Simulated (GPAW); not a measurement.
Runs of GPAW 26.7.0 on MnAu. The structure is tetragonal, space group P4/mmm (No. 123). The conventional cell has a = 3.189 Å, b = 3.189 Å, c = 3.310 Å, α = 90.00°, β = 90.00°, γ = 90.00°. Around Au (site symmetry 4/mmm) lie 8 Mn at 2.80 Å and 4 Au at 3.19 Å. Mn (site symmetry 4/mmm) is surrounded by 8 Au at 2.80 Å and 4 Mn at 3.19 Å. The cell comes from a database or a generator and needn't be the stable form of this composition.

```csv
task,level,potentials or basis,series job,eigensolver,gap on the mesh (eV),pressure (GPa),moment (μB)
hyperfine couplings,RPBE,"the program's PAW data sets (release 1.2.1) made for this functional, pw",-,-,none,2.9,(b)
hyperfine couplings,revPBE,"the program's PAW data sets (release 1.2.1) made for this functional, pw",-,-,none,1.9,4.11
hyperfine couplings,AM05,"PAW data sets generated in the run's folder for this functional, pw",-,-,none,-7.3,(a)
hyperfine couplings,PBEsol,"PAW data sets generated in the run's folder for this functional, pw",-,-,none,-7.2,4.08
hyperfine couplings,BLYP,"PAW data sets generated in the run's folder for this functional, pw",-,davidson,none,5.2,3.99
hyperfine couplings,LDA,"the program's PAW data sets (release 1.2.1) made for this functional, pw",-,-,none,-12.5,3.99
hyperfine couplings,WC,"PAW data sets generated in the run's folder for this functional, pw",-,-,none,-6.6,4.07
```

Alike in all rows: spin collinear, ferromagnetic start; cell as given; k mesh 8 × 8 × 8; cutoff (eV) 510; smearing fermi-dirac 0.05 eV.

Question: Fill in the values left out.

Answer: (a) 4.10; (b) 4.12.

Caveats: with these Cu and Au data sets, volumes or pressures lay over 1.5 % or 2 GPa off other programs in two to four cells of ten; the cutoff is short for stress and forces, so pressures can be off by a GPa or more; the dipolar part lacks the spin inside other atoms' spheres.

A k mesh can miss the band edges, and the runs leave out spin-orbit coupling on Au.

A gap of «none» marks a metal or a gap under the smearing width.

Runs at the PBE level aren't shown here.

Timing: 7 timed runs behind this (inputs of 2 atoms) needed 64 to 73 s of wall time each (median 69 s), on one thread of Arm Neoverse V2. The hosts were shared with other jobs, which can slow a run.
